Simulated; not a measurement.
Runs of the program on EuCd2Sb2. It takes space group P-3m1 (No. 164, trigonal). Conventional cell: a = 4.744 Å, b = 4.744 Å, c = 7.705 Å, α = 90.00°, β = 90.00°, γ = 120.00°. Eu (site symmetry -3m) has 6 Sb at 3.33 Å as nearest neighbours. Around Sb (site symmetry 3m) lie 4 Cd at 2.89 to 3.00 Å. Cd (site symmetry 3m) has 4 Sb at 2.89 to 3.00 Å as nearest neighbours. The cell is a database's computed one.

```csv
task,level,cell,cutoff (eV),smearing,points for each segment of the path,gap on the mesh (eV),pressure (GPa),moment (μB),largest force (eV/Å)
band structure,BLYP,as given,420,fermi-dirac 0.05 eV,14,none,3.7,6.96,(a)
single point,PBE,as given,420,gaussian 0.012 eV,-,none,(b),6.97,0.13
band structure,r2SCAN,as given,500,fermi-dirac 0.05 eV,14,none,-0.1,6.97,0.03
relaxation of cell and atoms,BLYP,relaxed,420,fermi-dirac 0.05 eV,-,none,0.0,6.95,-
```

Alike in all rows: potentials or basis built-in PAW; spin collinear, ferromagnetic start; k mesh 7 × 7 × 4.

Fill in the values left out.

(a) 0.22; (b) 0.6.

Caveats: spin-orbit coupling is left out, which moves the levels of the heavy elements; a cell with one magnetic atom can't hold antiferromagnetic order, which such compounds often take; without U or exact exchange the f levels are misplaced, which can close gaps and shift moments and volumes; the PAW data sets come from PBE, with cores solved anew for the run's functional, which leaves a small shift of forces and pressure (some runs); the magnetic or orbital state may not be the lowest (some runs); the plane-wave basis is chosen anew once the cell has moved, so the energies of steps on either side of that aren't comparable (some runs).

A k mesh can miss the band edges, and the runs leave out spin-orbit coupling on Cd, Eu, Sb.

A gap of «none» marks a metal or a gap under the smearing width.

Wall-clock times with 5 atoms in the input: PBE single point, 13 s; BLYP band structure, 30 s; BLYP cell relaxation, 43 s; r2SCAN band structure, 57 s. They ran on 2 threads of Intel Xeon 6975P-C (Granite Rapids). Launch command: `dft run input.yaml --threads 2 --pin off --max-ram 5632MiB --backend cpu --events-out ev --progress --plain --runs-dir out`. Each time covers all that its run computed. The hosts were shared with other jobs. The program was a development build.
